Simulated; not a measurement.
**Ga2Pt (Fm-3m): the equilibrium volume**

At what volume is Ga2Pt (Fm-3m) free of pressure?

Program: an electronic-structure code. Level of theory: DFT PBE, scalar-relativistic, plane waves, PAW. These are calculated values, not measurements.

## (1) The system as given

The structure is cubic, space group Fm-3m (No. 225). The conventional cell has a = 5.931 Å, b = 5.931 Å, c = 5.931 Å, α = 90.00°, β = 90.00°, γ = 90.00°. Ga (site symmetry -43m) is surrounded by 4 Pt at 2.57 Å. Around Pt (site symmetry m-3m) lie 8 Ga at 2.57 Å.

As a file:

```
Ga Pt
1.0
     0.00000    2.96532    2.96532
     2.96532    0.00000    2.96532
     2.96532    2.96532    0.00000
Ga Pt
2 1
Direct
  0.25000 0.25000 0.25000
  0.75000 0.75000 0.75000
  0.00000 0.00000 0.00000
```

## (2) The first run

The input, input.yaml:

```yaml
crystal:
  lattice:
    - [0.0, 2.965319009, 2.965319009]
    - [2.965319009, 0.0, 2.965319009]
    - [2.965319009, 2.965319009, 0.0]
  atoms:
    - { symbol: Ga, position: [0.25, 0.25, 0.25] }
    - { symbol: Ga, position: [0.75, 0.75, 0.75] }
    - { symbol: Pt, position: [0.0, 0.0, 0.0] }
basis:
  ecutwfc: 420
  ecutrho_ratio: 4
kpoints:
  mp_grid: { grid: [10, 10, 10] }
hamiltonian:
  xc: pbe
scf:
  occupations: { method: gaussian, width: 0.05 }
output:
  forces: true
  stress: true
  eigenvalues: true
```

Run with:

```sh
> dft run input.yaml --threads 8 --pin off --max-ram 15360MiB --backend cpu --events-out ev --progress --plain --runs-dir out
```

After this run come: Next volume: 17.944 Å³/atom; A step to a new volume.

What does the calculation give? Wanted: volume; pressure; conventional cell; gap on the mesh.

As calculated:

```
         quantity                                                                      value
           volume                                                             18.063 Å³/atom
         pressure                                                                   0.01 GPa
conventional cell  a = 6.007 Å, b = 6.007 Å, c = 6.007 Å, α = 90.00°, β = 90.00°, γ = 90.00°
  gap on the mesh                                                               none (metal)
```

What this shows: Over the 3 runs shown the cell moved from 17.38 to 18.06 Å³/atom, a change of +3.9 %, where the pressure is zero within 0.01 GPa. Spin–orbit coupling is left out, though the cell holds Pt; in elements this heavy it can shift levels and gaps by tenths of an eV.

Timing: 3 timed runs behind this (PBE single point; inputs of 3 atoms) took 0.27 to 0.28 s of wall time each, on 8 threads of AMD EPYC 9R45 (Zen 5). The hosts were shared, and the program was a development build.
